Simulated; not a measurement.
The system is Na.

```
Na
1.0
    -2.14100    2.14100    2.14100
     2.14100   -2.14100    2.14100
     2.14100    2.14100   -2.14100
Na
1
Cartesian
  0.0000 0.0000 0.0000
```

| Property | Result |
| --- | --- |
| Program | unnamed code |
| Task | relaxation of cell and atoms |
| Functional | LDA |
| Potentials or basis | built-in PAW |
| Cutoff | 420 eV (not typed: the program's choice for these potentials) |
| k mesh | 9 × 9 × 9 |
| Occupations | fermi-dirac, width 0.05 eV |
| Spin | no spin polarisation |

At the start: volume 39.26 Å³/atom.

**Question.** How do energy, volume and symmetry change on relaxing?

**Answer.** It ends after 5 steps and the volume is 33.30 Å³/atom (-15.2 %); space group Im-3m (No. 229, to 0.05 Å).

Step by step:
```tsv
step	energy change (eV)	largest force (eV/Å)	volume (Å³)
1	0.0000	0.0000	39.26
2	-0.0070	0.0000	38.19
3	-0.0240	0.0000	32.83
4	-0.0241	0.0000	33.30
5	-0.0240	0.0000	33.30
```

Final structure:
```xyz
1
Lattice="-2.0267 2.0267 2.0267 2.0267 -2.0267 2.0267 2.0267 2.0267 -2.0267" Properties=species:S:1:pos:R:3 pbc="T T T"
Na    0.0000    0.0000    0.0000
```

Caveat: the volume moved by over 15 %; the plane-wave basis is chosen anew once the cell has moved, so the energies of steps on either side of that aren't comparable; the PAW data sets come from PBE, with cores solved anew for the run's functional, which leaves a small shift of forces and pressure.

Time and hardware: the LDA cell relaxation behind this needed 3.6 s of wall time on 2 threads of Arm Neoverse N1, with a peak memory of 0.26 GiB. Command: `dft run input.yaml --threads 2 --pin off --max-ram 5632MiB --backend cpu --events-out ev --progress --plain --runs-dir out`. The host was shared, and the program was a development build.
